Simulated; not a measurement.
# Cu3Ge: equation of state with r2SCAN

Cu3Ge:

```
CELL_PARAMETERS angstrom
2.72837 0.00000 0.00000
-1.36419 2.36284 0.00000
0.00000 0.00000 8.26948
ATOMIC_POSITIONS crystal
Ge 0.00000 0.00000 0.00000
Cu 0.66667 0.33333 0.25769
Cu 0.66667 0.33333 0.74231
Cu 0.00000 0.00000 0.50000
```

The cell comes from a database or a generator and needn't be the stable form of this composition.

```
Program             : unnamed code
Task                : equation of state
Functional          : r2SCAN
Potentials or basis : built-in PAW
Cutoff              : 500 eV
Density cutoff      : 2000 eV
k mesh              : 11 × 11 × 4
Occupations         : fermi-dirac, width 0.05 eV
Spin                : no spin polarisation
```

```
Equilibrium volume                        : 12.89 Å³/atom
Bulk modulus at fixed shape and positions : 130 GPa
Pressure derivative of the bulk modulus   : 4.9
```

Energy against volume, from the lowest point:
```csv
volume (Å³/atom),energy (meV/atom)
12.528,4.11
12.795,0.00
13.061,0.58
13.328,5.30
13.594,13.70
13.861,25.36
14.127,39.89
```

All runs of the series together: 48 s on 2 threads of Intel(R) Xeon(R) 6975P-C (Granite Rapids), on a shared host.

Caveat: the cell was scaled at fixed shape and fractional positions, which overstates the stiffness of a crystal with free parameters, most of all of layers and chains; the PAW data sets were made with another functional, which shifts forces and pressure a little.
